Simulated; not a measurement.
# Structure relaxation of Ti2Ga

The calculation used DFT PBE, scalar-relativistic, plane waves, PAW.

The start is a database structure of Ti2Ga, space group P6_3/mmc (No. 194).

Input of the last, converged step (default PAW datasets):

```yaml
crystal:
  lattice:
    - [4.5099980207, 0.0, 0.0]
    - [-2.2549990103, 3.9057728569, 0.0]
    - [0.0, 0.0, 5.5]
  atoms:
    - { symbol: Ti, position: [0.3333333333, 0.6666666667, 0.75] }
    - { symbol: Ti, position: [0.6666666667, 0.3333333333, 0.25] }
    - { symbol: Ti, position: [0.0, 0.0, 0.0] }
    - { symbol: Ti, position: [0.0, 0.0, 0.5] }
    - { symbol: Ga, position: [0.3333333333, 0.6666666667, 0.25] }
    - { symbol: Ga, position: [0.6666666667, 0.3333333333, 0.75] }
basis:
  ecutwfc: 420
kpoints:
  mp_grid: { grid: [12, 12, 8] }
hamiltonian:
  xc: pbe
scf:
  occupations: { method: gaussian, width: 0.1 }
output:
  forces: true
  stress: true
  eigenvalues: true
  write_density: true
  write_potential: true
  elf: true
  volumetric_format: npy
relax:
  adjacent_minimum: "off"
  f_tol: 0.01
  max_steps: 80
  cell: { stress_tol: 0.05 }
```

Launched as:

```bash
dft run input.yaml --threads 1 --pin off --max-ram 2560MiB --backend cpu --events-out ev --progress --plain --runs-dir out
```

Time: 2.2 min on 1 thread of Arm Neoverse V2 (shared host), peak memory 0.59 GiB.

End of the output:

```
SCF converged after 6 iterations
Free energy (F): -17567.145668 eV
Harris-Foulkes:  -17567.145668 eV  (|F-HF|=3.64e-12)
Internal energy: -17567.108981 eV  (E = F + TS)
E sigma→0 (E₀):  -17567.127324 eV
Entropy (-TS):   -0.036687 eV (-6.115 meV/atom)
Fermi energy:    13.277965 eV
--- Per-component energies (eV) ---
  E_band       = -592.858630
  E_kinetic    = 1325.199904
  E_local      = -6473.669436  (includes V_loc(G=0)·N_el)
  E_nonlocal   = 877.634121
  E_hartree    = 2891.637720
  E_xc         = -531.779522
  E_vxc        = -608.718713  (∫ρ·V_xc dr)
  E_paw        = -8162.801290  (= ΣΔE_a)
  E_vpaw       = -1496.580153  (= ΣTr[D̂ρ^β])
  E_aug_tail   = 0.000194  (compensation charges beyond the density's cutoff)
  E_ewald      = -7493.330671
  E_smearing   = -0.036687  (= −TS)
  E_closure    = 0.000000  (closes the sum)
  Σ components = -17567.145668   (vs F -17567.145668, Δ=0.00e0)
--- Forces (eV/Å), atoms counted from 1 ---
  atom   1  Ti     0.00000000     0.00000000     0.00000000
  atom   2  Ti     0.00000000     0.00000000     0.00000000
  atom   3  Ti     0.00000000     0.00000000     0.00000000
  atom   4  Ti     0.00000000     0.00000000     0.00000000
  atom   5  Ga     0.00000000     0.00000000     0.00000000
  atom   6  Ga     0.00000000     0.00000000     0.00000000
  max |Σ_I F_I| component: 4.63e-18 eV/Å
--- Stress (GPa, compression-positive) ---
       -0.000742       0.000000       0.000000
        0.000000      -0.000742       0.000000
        0.000000       0.000000       0.000175
  P = ⅓ Tr σ = -0.0004 GPa (-0.004 kbar)
--- Relaxed structure (4 steps of the walk, 4 accepted, 1 SCFs on fresh bases) ---
  F+E_penalty+E_count = -17567.14566796 eV   max|allowed force component| = 5.937e-17 eV/Å   (the final SCF, on the basis selected at the relaxed cell)
  cell:  # Å, volume = 97.2063 Å³
    - [4.530246, 0.000000, 0.0]
    - [-2.265123, 3.923308, 0.0]
    - [0.0, 0.0, 5.469154]
  atoms:
    - { symbol: Ti, position: [0.333333, 0.666667, 0.75] }
    - { symbol: Ti, position: [0.666667, 0.333333, 0.25] }
    - { symbol: Ti, position: [0.000000, 0.000000, 0.000000] }
    - { symbol: Ti, position: [0.000000, 0.000000, 0.5] }
    - { symbol: Ga, position: [0.333333, 0.666667, 0.25] }
    - { symbol: Ga, position: [0.666667, 0.333333, 0.75] }
```

Total energies depend on the potentials used, so only differences within one code and one set of settings carry meaning.

The result has space group P6_3/mmc (No. 194). Ti on Wyckoff site d (2 atoms of the primitive cell) has 5 Ga at 2.62–2.73 Å and 6 Ti at 2.95 Å; around Ti on Wyckoff site a (2 atoms of the primitive cell) lie 2 Ti at 2.73 Å, 6 Ga at 2.95 Å and 6 Ti at 2.95 Å; Ga has 5 Ti at 2.62–2.73 Å and 6 Ti at 2.95 Å.

Against the elements it lies at -0.40 eV/atom. Formation energies are uncorrected and refer to the elements' standard structures at the same level.

For metals, differences of a few meV/atom aren't resolved.

A structure relaxed within its symmetry needn't be a true minimum.